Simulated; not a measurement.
# V2H: one cell, many SCF starts

Wanted: the lowest electronic state of V2H in this cell. One SCF may end in a higher state, so several starts are tried. The cell (3 atoms) is V2H in the coordinates of a database entry, unrelaxed (space group C2/m). Source: COD entry 2300580; the sample's temperature and pressure aren't taken into account.

The COD entry's cell or inner coordinates are ideal or old and differ from later refinements, so a difference from it is no clean test against experiment.

Computed with an electronic-structure code (DFT PBE, PAW, plane waves, scalar-relativistic, unless a step's input says otherwise).

## Step 1: The system as given

The structure is monoclinic, space group C2/m (No. 12). The conventional cell has a = 4.460 Å, b = 3.000 Å, c = 4.460 Å, α = 90.00°, β = 95.50°, γ = 90.00°. V (site symmetry m) is surrounded by 1 H at 1.65 Å. Around H (site symmetry 2/m) lie 2 V at 1.65 Å.

Structure file:

```cif
data_structure
_symmetry_space_group_name_H-M 'C2/m'
_symmetry_Int_Tables_number 12
_cell_length_a 4.4600
_cell_length_b 3.0000
_cell_length_c 4.4600
_cell_angle_alpha 90.000
_cell_angle_beta 95.500
_cell_angle_gamma 90.000
_cell_volume 59.40
loop_
_atom_site_label
_atom_site_type_symbol
_atom_site_symmetry_multiplicity
_atom_site_Wyckoff_symbol
_atom_site_fract_x
_atom_site_fract_y
_atom_site_fract_z
_atom_site_occupancy
V1 V 4 i 0.75000 0.00000 0.75000 1
H1 H 2 b 0.50000 0.00000 0.00000 1
```

Atoms are counted from 1 in the order of input.yaml (H3 and so on).

First come: parallel moments, plain SCF; opposed moments +-, plain SCF; no spin polarisation; spin on, no moments given (the program may seed its own), plain SCF. What is tried next depends on their ends.

A plain SCF has the search for lower states switched off and ends at the first converged state. 

Moments by site are taken inside atomic spheres; the rest lies between them.

## Step 2: Parallel moments, plain SCF

input.yaml reads:

```yaml
crystal:
  lattice:
    - [2.23, -1.5, 0.0]
    - [2.23, 1.5, 0.0]
    - [-0.42747, 0.0, 4.43947]
  atoms:
    - { symbol: V, position: [0.75, 0.75, 0.75], spin: 2.0 }
    - { symbol: V, position: [0.25, 0.25, 0.25], spin: 2.0 }
    - { symbol: H, position: [0.5, 0.5, 0.0] }
magnetization:
  spin_polarized: true
hamiltonian:
  xc: pbe
  pseudopotentials: { kind: paw }
basis:
  ecutwfc: 420
kpoints:
  mp_grid: { grid: [10, 10, 6] }
scf:
  occupations: { method: fermi_dirac, width: 0.1 }
  lower_state_search: "off"
output:
  forces: true
  stress: true
```

Log, cut to the lines that bear on the results:

```text
[...]
Pseudopotentials: kind: paw
Pseudopotential: V, paw, valence charge 13, recommended cutoff 420 eV (normal), V.paw
Pseudopotential: H, paw, valence charge 1, recommended cutoff 420 eV (normal), H.paw
Functional definition: PBE
[...]
Crystal: 3 atoms, lattice volume = 29.700 Å³
Basis set: ecut = 420 eV, 571 PW (Γ), exchange–correlation on 36×36×60 points (8 copies of the dense FFT grid, shifted against one another)
Bands: 20, of which v1, the nominal top of the filled ones, is band 14 counted from 1 (13 counted from 0)
Symmetry: 4 space group operations
Space group: C2/m (ITA 12), of the structure as read, at distance tolerance 3.1e-5 Å
Magnetic group: BNS 12.58 (UNI 65), of the structure as read, at distance tolerance 3.1e-5 Å
k-points: 172 of 600
[...]
Starting moments: Σ|m| = 4 μB on 2 of 3 sites
[...]
SCF iter   1: F=—  HF=-5840.378199 eV  |F-HF|=—  |Δ(HF+E_count)|=         —  Δρ=1.53e-1 (↑1.53e-1 ↓8.84e-2)  dr2=2.15e0  dr2_m=3.69e0  M=1.217 μB ∫|m|=1.246 μB  β_m=0.30  ethr=3.10e-3  ⟨swp⟩=4.0  Hψ=24561  notcnv=0
[...]
spin-set hold released at iteration 7 (site moments contracting): the magnetisation degrees of freedom join the quasi-Newton model from the next iteration; the mixer history was flushed
[...]
SCF iter  18: F=-5840.910315 eV  HF=-5840.910315 eV  |F-HF|=3.64e-12  |Δ(HF+E_count)|=  6.09e-11  Δρ=9.04e-8 (↑8.06e-8 ↓9.04e-8)  dr2=1.89e-13  dr2_m=1.93e-12  M=-0.000 μB ∫|m|=0.000 μB  ethr=1.00e-12  ⟨swp⟩=1.0  Hψ=16547  notcnv=0
WARN: the starting moments were not kept: the SCF closed with an absolute magnetisation of 1.9e-6 μB, where they sum to 4 μB in size (2 sites). That is at most 0.1 of that sum. Measured as dr2_m measures the in/out step, that magnetisation stands 7.8e-13 eV from none, at or under the [...]
SCF converged after 18 iterations
Magnetization: -0.0000 μB (13.5000 up, 13.5000 down)
Absolute magnetization: 0.0000 μB (∫|ρ↑−ρ↓|, with the PAW one-centre terms)
Spin contamination: 0.0000 ħ² per cell (⟨S²⟩ above its minimum at these occupations)
Per-site moments (μB) at R_I (Å): [(5.0725016693994546e-8, 0.6809081979718238), (5.072501671581359e-8, 0.6809081979718239), (-7.221913159915588e-8, 0.6809081979718238)]
Free energy (F): -5840.910315 eV
[...]
E sigma→0 (E₀):  -5840.874558 eV
Entropy (-TS):   -0.071514 eV (-23.838 meV/atom)
Fermi energy:    15.480177 eV
[...]
--- Forces (eV/Å), atoms counted from 1 ---
  atom   1  V      1.19750366     0.00000000    -1.44410289
  atom   2  V     -1.19750366    -0.00000000     1.44410289
  atom   3  H      0.00000000    -0.00000000     0.00000000
[...]
--- Stress (GPa, compression-positive) ---
        2.685249      -0.000000      -8.373157
       -0.000000      -6.488730       0.000000
       -8.373157       0.000000      -0.219045
  P = ⅓ Tr σ = -1.3408 GPa (-13.408 kbar)
```

It took 12 s on 2 threads of an Arm CPU, shared host; peak memory 0.41 GiB.

Result: non-magnetic, no gap on the k-mesh.

## Step 3: Opposed moments +-, plain SCF

Edit input.yaml of step 2 so:

```diff
@@ -7,3 +7,3 @@
     - { symbol: V, position: [0.75, 0.75, 0.75], spin: 2.0 }
-    - { symbol: V, position: [0.25, 0.25, 0.25], spin: 2.0 }
+    - { symbol: V, position: [0.25, 0.25, 0.25], spin: -2.0 }
     - { symbol: H, position: [0.5, 0.5, 0.0] }
```

Log, cut to the lines that bear on the results:

```text
[... 12 lines as in an earlier run ...]
Symmetry: 2 space group operations
Space group: Cm (ITA 8), of the structure as read, at distance tolerance 3.1e-5 Å
Magnetic group: BNS 12.60 (UNI 67), of the structure as read, at distance tolerance 3.1e-5 Å
k-points: 172 of 600 (time reversal used)
[... 6 lines as in an earlier run ...]
Starting moments: Σ|m| = 4 μB on 2 of 3 sites
Starting magnetic order: antiferromagnet; an inversion exchanges its spin sublattices: spin-degenerate at every k-point
[... 2 lines as in an earlier run ...]
SCF iter   1: F=—  HF=-5840.713544 eV  |F-HF|=—  |Δ(HF+E_count)|=         —  Δρ=1.04e-1 (↑1.04e-1 ↓1.04e-1)  dr2=1.97e0  dr2_m=2.42e0  M=-0.000 μB ∫|m|=1.856 μB  β_m=0.30  ethr=3.10e-3  ⟨swp⟩=4.2  Hψ=24777  notcnv=0
[...]
spin-set hold released at iteration 9 (site moments contracting): the magnetisation degrees of freedom join the quasi-Newton model from the next iteration; the mixer history was flushed
[...]
SCF iter  20: F=-5840.910315 eV  HF=-5840.910315 eV  |F-HF|=1.00e-11  |Δ(HF+E_count)|=  5.26e-10  Δρ=3.57e-7 (↑3.57e-7 ↓3.39e-7)  dr2=4.61e-11  dr2_m=1.97e-11  M=-0.000 μB ∫|m|=0.000 μB  ethr=1.91e-12  ⟨swp⟩=1.0  Hψ=19158  notcnv=0
WARN: the starting moments were not kept: the SCF closed with an absolute magnetisation of 6.5e-6 μB, where they sum to 4 μB in size (2 sites). That is at most 0.1 of that sum. Measured as dr2_m measures the in/out step, that magnetisation stands 1.0e-11 eV from none, at or under the [...]
SCF converged after 20 iterations
Magnetization: -0.0000 μB (13.5000 up, 13.5000 down)
Absolute magnetization: 0.0000 μB (∫|ρ↑−ρ↓|, with the PAW one-centre terms)
Spin contamination: 0.0000 ħ² per cell (⟨S²⟩ above its minimum at these occupations)
Per-site moments (μB) at R_I (Å): [(1.1381962312722233e-7, 0.6809081979718238), (-4.769769407769928e-7, 0.6809081979718239), (8.177063331609512e-9, 0.6809081979718238)]
Free energy (F): -5840.910315 eV
[...]
E sigma→0 (E₀):  -5840.874558 eV
Entropy (-TS):   -0.071514 eV (-23.838 meV/atom)
Fermi energy:    15.480174 eV
[... 25 lines left out: energy terms, forces, stress ...]
```

It took 24 s on 2 threads of an Arm CPU, shared host; peak memory 0.47 GiB.

The run ends in the same state as step 2 (non-magnetic); it took 20 iterations.

## Step 4: No spin polarisation

Edit input.yaml of step 3 so:

```diff
@@ -6,7 +6,5 @@
   atoms:
-    - { symbol: V, position: [0.75, 0.75, 0.75], spin: 2.0 }
-    - { symbol: V, position: [0.25, 0.25, 0.25], spin: -2.0 }
+    - { symbol: V, position: [0.75, 0.75, 0.75] }
+    - { symbol: V, position: [0.25, 0.25, 0.25] }
     - { symbol: H, position: [0.5, 0.5, 0.0] }
-magnetization:
-  spin_polarized: true
 hamiltonian:
```

Log, cut to the lines that bear on the results:

```text
[... 11 lines as in an earlier run ...]
Bands: 18, of which v1, the nominal top of the filled ones, is band 14 counted from 1 (13 counted from 0)
[... 8 lines as in an earlier run ...]
[...]
[... 2 lines as in an earlier run ...]
SCF iter   1: F=—  HF=-5840.909478 eV  |F-HF|=—  |Δ(HF+E_count)|=         —  Δρ=2.07e-3  dr2=3.97e-4  ethr=1.77e-3  ⟨swp⟩=3.5  Hψ=10936  notcnv=0
[...]
SCF iter   6: F=-5840.910315 eV  HF=-5840.910315 eV  |F-HF|=7.44e-9  |Δ(HF+E_count)|=   1.11e-8  Δρ=5.32e-6  dr2=3.48e-9  ethr=3.70e-10  ⟨swp⟩=3.7  Hψ=8671  notcnv=0
[...]
SCF converged after 6 iterations
Free energy (F): -5840.910315 eV
[...]
E sigma→0 (E₀):  -5840.874558 eV
Entropy (-TS):   -0.071514 eV (-23.838 meV/atom)
Fermi energy:    15.480186 eV
[... 25 lines left out: energy terms, forces, stress ...]
```

Wall time 2.3 s (2 threads of an Arm CPU, shared host); peak memory 0.35 GiB.

This is the state of step 2 again (non-magnetic), after 6 iterations.

## Step 5: Spin on, no moments given (the program may seed its own), plain SCF

Edit input.yaml of step 4 so:

```diff
@@ -22 +22,3 @@
   stress: true
+magnetization:
+  spin_polarized: true
```

Log, cut to the lines that bear on the results:

```text
band count auto-derived: 21 (N_el = 27.0; filled up to band 14; 18 by the electrons, moments and atoms)
[... 11 lines as in an earlier run ...]
Bands: 21, of which v1, the nominal top of the filled ones, is band 14 counted from 1 (13 counted from 0)
[... 11 lines as in an earlier run ...]
SCF iter   1: F=—  HF=-5841.838737 eV  |F-HF|=—  |Δ(HF+E_count)|=         —  Δρ=5.40e-2 (↑5.40e-2 ↓5.40e-2)  dr2=3.06e0  dr2_m=0.00e0  M=0.000 μB ∫|m|=0.000 μB  β_m=0.30  ethr=3.10e-3  ⟨swp⟩=4.2  Hψ=13117  notcnv=0
[...]
SCF iter  12: F=-5840.910315 eV  HF=-5840.910315 eV  |F-HF|=8.05e-9  |Δ(HF+E_count)|=   2.42e-7  Δρ=1.97e-6 (↑1.97e-6 ↓1.97e-6)  dr2=4.44e-9  dr2_m=0.00e0  M=0.000 μB ∫|m|=0.000 μB  ethr=3.70e-10  ⟨swp⟩=3.9  Hψ=9563  notcnv=0
[...]
this state was not tested for a lower state beside it, because too few of the mixer's solves of this state at the end of the SCF gave a reading for the test (the SCF was short, the solves that were read can be of a state that the SCF has left, the mixer's history had been emptied shortly [...]
SCF converged after 12 iterations
Magnetization: 0.0000 μB (13.5000 up, 13.5000 down)
Absolute magnetization: 0.0000 μB (∫|ρ↑−ρ↓|)
Spin contamination: 0.0000 ħ² per cell (⟨S²⟩ above its minimum at these occupations)
Per-site moments (μB) at R_I (Å): [(0.0, 0.6809081979718238), (0.0, 0.6809081979718239), (0.0, 0.6809081979718238)]
Free energy (F): -5840.910315 eV
[...]
E sigma→0 (E₀):  -5840.874558 eV
Entropy (-TS):   -0.071515 eV (-23.838 meV/atom)
Fermi energy:    15.480157 eV
[... 25 lines left out: energy terms, forces, stress ...]
```

It took 6.6 s on 2 threads of an Arm CPU, shared host; peak memory 0.41 GiB.

The run ends in the same state as step 2 (non-magnetic); it took 12 iterations.

(Continued in part 2 of 2.)
